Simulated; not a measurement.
# RbH under changes of volume

One of the cells (27.503 Å³/atom); the others are scaled copies at fixed shape and fractional positions:

```
CELL_PARAMETERS angstrom
0.00000 3.01850 3.01850
3.01850 0.00000 3.01850
3.01850 3.01850 0.00000
ATOMIC_POSITIONS crystal
Rb 0.00000 0.00000 0.00000
H 0.50000 0.50000 0.50000
```

| Quantity | Value |
| --- | --- |
| Program | unnamed code |
| Functional | PBE |
| Potentials or basis | built-in PAW |
| Cutoff | 420 eV (not typed: the program's choice for these potentials) |
| k mesh | 8 × 8 × 8 |
| Occupations | fermi-dirac, width 0.05 eV |
| Spin | no spin polarisation |

```csv
volume (Å³/atom),energy over the lowest point (meV/atom),pressure (GPa),gap on the mesh (eV)
25.852,?,?,?
26.402,2.25,0.6,2.90
26.953,0.68,0.3,2.91
27.503,0.00,0.1,2.92
28.053,0.11,-0.1,2.92
28.603,0.96,-0.3,2.93
29.153,2.47,-0.5,2.93
```

Task: What does the run at 25.852 Å³/atom give?

Result: Energy over the lowest point 4.79 meV/atom; pressure 0.9 GPa; gap on the mesh 2.89 eV.

Worked out: A Birch-Murnaghan fit of order 3 (a polynomial in V^(-2/3)) to the other rows has its minimum at 27.69 Å³/atom with B0 = V·E''(V) = 11.4 GPa and B' = 3.7. It gives 4.78 meV/atom at 25.852 Å³/atom, against the run's 4.79, and -dE/dV = 0.9 GPa, against 0.9. 

Energies are extrapolated to zero smearing.

A mesh can miss the band edges. Spin-orbit coupling on Rb is left out.

Timing: 7 timed runs behind this (PBE single point; inputs of 2 atoms) took 0.62 to 0.79 s of wall time each (median 0.65 s), on 2 threads of Arm Neoverse V1. Launch command: `dft run input.yaml --threads 2 --pin off --max-ram 5120MiB --backend cpu --events-out ev --progress --plain --runs-dir out`. The hosts were shared, so the times are rough. The program was a development build.
